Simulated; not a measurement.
# BaH2 with Mn replacing Ba: field gradients at two levels of theory

Cell: a supercell of BaH2 (space group Pnma) built from a COD entry, with the ions relaxed around the defect (PBE).

Space group Cm (No. 8); a = 13.5840, b = 8.3360, c = 10.3865 Å, β = 130.84°.

```csv
site,Wyckoff,site symmetry,x,y,z
Mn,2a,m,0.9757,0.5000,0.0102
Ba2,2a,m,0.5692,0.5000,0.1428
Ba3,4b,1,0.8065,0.2580,0.6141
Ba5,2a,m,0.4583,0.0000,0.3830
Ba6,2a,m,0.3922,0.5000,0.3490
Ba7,4b,1,0.7004,0.2600,0.8902
H9,2a,m,0.0082,0.0000,0.8124
H10,2a,m,0.0124,0.5000,0.8808
H11,4b,1,0.5553,0.3052,0.3596
H13,2a,m,0.7146,0.0000,0.6934
H14,2a,m,0.7662,0.5000,0.7592
H15,4b,1,0.2545,0.1960,0.1779
H17,2a,m,0.8813,0.5000,0.0635
H18,2a,m,0.3278,0.5000,0.0509
H19,4b,1,0.4786,0.2524,0.5773
H21,2a,m,0.1273,0.5000,0.2364
H22,2a,m,0.7911,0.5000,0.4494
H23,4b,1,0.9425,0.3006,0.9654
```

One atom of each set is listed; the run and its k-mesh use a cell of 24 atoms with edges of 8.89, 10.39, 7.97 Å.

First run. Computed with an electronic-structure code: DFT, PBE, plane waves and PAW, scalar-relativistic, collinear spin, 420 eV cutoff, Γ-centred 3×3×3 k-points, Fermi–Dirac smearing 0.01 eV, cell charge +1. Start moments as typed (μB): 4 on each Mn, none on the rest.

| site | V_zz (10²¹ V/m²) | η | m (μB) |
| --- | --- | --- | --- |
| Mn | -2.29 | 0.27 | 2.78 |
| Ba2 | 6.13 | 0.76 | 0.00 |
| Ba3 | 10.83 | 0.33 | 0.01 |
| Ba5 | 4.05 | 0.06 | 0.00 |
| Ba6 | -4.60 | 0.11 | 0.01 |
| Ba7 | -11.27 | 0.51 | 0.00 |
| H10 | 0.66 | 0.02 | -0.03 |
| H11 | 0.12 | 0.81 | 0.01 |
| H14 | -0.13 | 0.10 | 0.03 |
| H15 | 0.086 | 0.72 | 0.01 |
| H17 | 0.69 | 0.06 | -0.02 |
| H18 | -0.055 | 0.59 | 0.00 |
| H21 | 0.42 | 0.20 | 0.01 |
| H23 | 0.69 | 0.07 | -0.02 |

Second run. The same atoms and settings, except that a Hubbard term is added (U = 3.9 eV on Mn d).

Problem. Given the first result, estimate the second.

Solution. 

```csv
site,V_zz,η,change of V_zz,m (μB)
Mn,1.28,0.84,–,3.05
Ba2,6.19,0.76,+0.06,0.00
Ba3,11.01,0.34,+0.18,0.00
Ba5,4.15,0.05,+0.10,0.00
Ba6,-4.48,0.27,+0.12,0.00
Ba7,-11.53,0.52,-0.26,0.00
H10,0.68,0.02,+0.02,-0.06
H11,0.12,0.80,0.00,0.00
H14,-0.097,0.12,+0.03,0.02
H15,0.086,0.71,0.00,0.00
H17,0.71,0.07,+0.02,-0.05
H18,-0.054,0.60,0.00,0.00
H21,0.48,0.17,+0.06,-0.01
H23,0.71,0.08,+0.02,-0.05
```

The largest change of V_zz along a kept axis is on Ba7, from -11.27 to -11.53. The whole tensor moves most on Mn, by 1.89 along its most changed direction. In per cent, |V_zz| changes by -3 to +2 on Ba, +3 on H (all sites that start above 0.5, bar those whose gradient vanishes or changes sign or whose main axis turns by over 40°). Where |V_zz| stays above 0.1 and the axes keep their order, η moves most on Ba6, from 0.11 to 0.27. On Mn the largest principal value lies along another axis in the second run, so the two V_zz can't be compared directly. The table leaves out 4 of the 18 sites, with |V_zz| up to 0.09; their tensors move by 0.01 at most along any direction. The statements above cover all sites. The absolute magnetisation of the cell goes from 4.4 to 4.8 μB.

The defect repeats with the cell of 24 atoms, so it feels its images: sites between two images don't show the values beside a lone defect, and zeros or small values of η there can come from the images' arrangement. Ba and H carry a gradient in the pure host already, so the values there aren't the defect's effect alone. The relaxation keeps the site symmetry m of the start, so the impurity can move only within its mirror plane; a start off the site could end lower. A uniform background compensates the cell's charge. Without spin–orbit coupling (the program notes it for Ba) the gradients can shift by some per cent, and by up to a factor of two, as the program warns.
For the first run: With a gap of 0.6 eV on this mesh, small gradients can still move by 0.1 × 10²¹ V/m² or more as the k-mesh gets denser.
For the second run: With a gap of 0.8 eV on this mesh, small gradients can still move by 0.1 × 10²¹ V/m² or more as the k-mesh gets denser.

Run times: of two timed runs behind this (inputs of 24 atoms), the shorter needed 4.1 min of wall time and the longer 27 min, on one thread of Arm Neoverse V2. Launch command: `dft run input.yaml --threads 1 --pin off --max-ram 3072MiB --backend cpu --events-out ev --progress --plain --runs-dir out`. The machines were shared, so the times are rough. The program was a development build.
